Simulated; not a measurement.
## A point defect in ZnS

The calculation used an electronic-structure code, DFT PBE, scalar-relativistic, plane waves, PAW. Run with 420 eV cutoff, 3×3×3 k-mesh, Gaussian smearing of 0.01 eV, collinear spin in charge 0 alone.

Host crystal, relaxed:

```
CELL_PARAMETERS angstrom
0.00000 2.72115 2.72115
2.72115 0.00000 2.72115
2.72115 2.72115 0.00000
ATOMIC_POSITIONS crystal
Zn 0.00000 0.00000 0.00000
S 0.25000 0.25000 0.25000
```

Supercell of 32 atoms, rows in host cell vectors: 3 -1 -1; -1 3 -1; -1 -1 3. Atoms relax at the host's cell, keeping the symmetry that the supercell leaves at the site. The cell is small, so energies carry finite-size errors of tenths of an eV. The host's Kohn–Sham gap is 2.02 eV. Atoms are taken from and returned to the elements' standard states. Charged cells are corrected for image charges with the computed static dielectric tensor (mean 9.4) and aligned with the host's potential at far atoms (alignment terms reach 0.17 eV; the program doubts the alignment in some charges, where it is up to 0.17 eV). No band-filling term is added, and the Fermi level counts from the host's valence band top.

The defect is a foreign atom on a S site at (0.250, 0.250, 0.250) of the host cell.

```tsv
charge	E_f at the valence band top (eV)	over the neutral state (eV)	moment (μB)	largest move (Å)	atoms near the site
+1	2.48	0.15	0.00	0.01	4 Zn at 2.35 Å
0	2.33	0.00	0.10	0.04	4 Zn at 2.32 Å
-1	2.82	0.50	0.00	0.07	4 Zn at 2.28 Å
```

Among the charges computed the stable one is 0 at the valence band top, changing to -1 at 0.50 eV. In charge +1 the extra carrier would gain by moving to a band edge of the host, so it isn't bound in the gap. In charge +1, 0 the cell has partly filled bands: a level of the defect may be part filled, the carrier may sit in the host's bands, or levels may cross between the k points, so transitions that involve it are doubtful. Fractional moments come from partly filled bands of the small cell.

**Question.** Which element is it? Judge by the nearest distance in charge 0 and covalent radii.
A. B
B. W
C. K
D. Ir
E. P

**Answer.** E. The nearest neighbour is Zn at 2.32 Å, and the summed covalent radii with Zn are 2.06 Å for B, 2.63 Å for Ir, 3.25 Å for K, 2.29 Å for P, 2.84 Å for W, so P fits best. Bonds can miss such sums by a tenth of an ångström or more.

Run times: 7 of the runs behind this (inputs of 2 to 32 atoms) needed 5.6 s to 2.1 min of wall time each (median 27 s), on 1 to 10 threads of various Arm Neoverse and Intel Xeon processors (where recorded). For example: PBE single point, 27 s on 4 threads; PBE relaxation (3 runs), 65 s to 2.1 min each on 4 threads. Launch command of the longest: `dft run input.yaml --threads 4 --pin off --max-ram 10240MiB --backend cpu --events-out ev --progress --plain --runs-dir out`. Each time covers all that its run computed. Some machines were shared, so the times are rough. The program was a development build.
